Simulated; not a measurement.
MoS2:

```
Mo S
1.0
     3.22746    0.00000    0.00000
    -1.61373    2.79507    0.00000
     0.00000    0.00000    6.31247
Mo S
1 2
Cartesian
  0.0000 0.0000 3.1562
  1.6137 0.9317 4.7008
  0.0000 1.8634 1.6117
```

Measurements of this composition are mostly on another form, of space group No. 194.

| Item | Value |
| --- | --- |
| Program | unnamed code |
| Task | relaxation of cell and atoms |
| Functional | revPBE |
| Dispersion | D3(BJ) |
| Potentials or basis | built-in PAW |
| Cutoff | 420 eV (not typed: the program's choice for these potentials) |
| k mesh | 9 × 9 × 4 |
| Occupations | fermi-dirac, width 0.05 eV |
| Spin | no spin polarisation |

At the start: volume 18.98 Å³/atom.

Where does the relaxation end?

It ends after 8 steps and the volume is 16.05 Å³/atom (-15.4 %); space group P-3m1 (No. 164, to 0.05 Å).

Step by step:
```csv
step,energy change (eV),largest force (eV/Å),volume (Å³)
1,0.0000,0.3239,56.94
2,-0.1434,0.1575,49.64
3,-0.1811,0.1261,48.89
4,-0.1927,0.1260,47.59
5,-0.1960,0.0394,48.06
6,-0.1961,0.0146,48.19
7,-0.1961,0.0000,48.15
8,-0.1950,0.0002,48.15
```

Final structure:
```yaml
crystal:
  lattice:
    - [3.15893, 0.00000, 0.00000]
    - [-1.57946, 2.73571, 0.00000]
    - [0.00000, 0.00000, 5.57182]
  atoms:
    - { symbol: Mo, position: [0.00000, 0.00000, 0.50000] }
    - { symbol: S, position: [0.66667, 0.33333, 0.78188] }
    - { symbol: S, position: [0.33333, 0.66667, 0.21812] }
```

Caveat: the volume moved by over 15 %; the plane-wave basis is chosen anew once the cell has moved, so the energies of steps on either side of that aren't comparable; the PAW data sets come from PBE, with cores solved anew for the run's functional, which leaves a small shift of forces and pressure.

The revPBE+D3(BJ) cell relaxation behind this (3 atoms in its input) took 37 s on 2 threads of Intel Xeon at 2.5 GHz (Skylake/Cascade Lake), with a peak memory of 0.39 GiB. Launch command: `dft run input.yaml --threads 2 --pin off --max-ram 5632MiB --backend cpu --events-out ev --progress --plain --runs-dir out`. The host was shared, and the program was a development build.
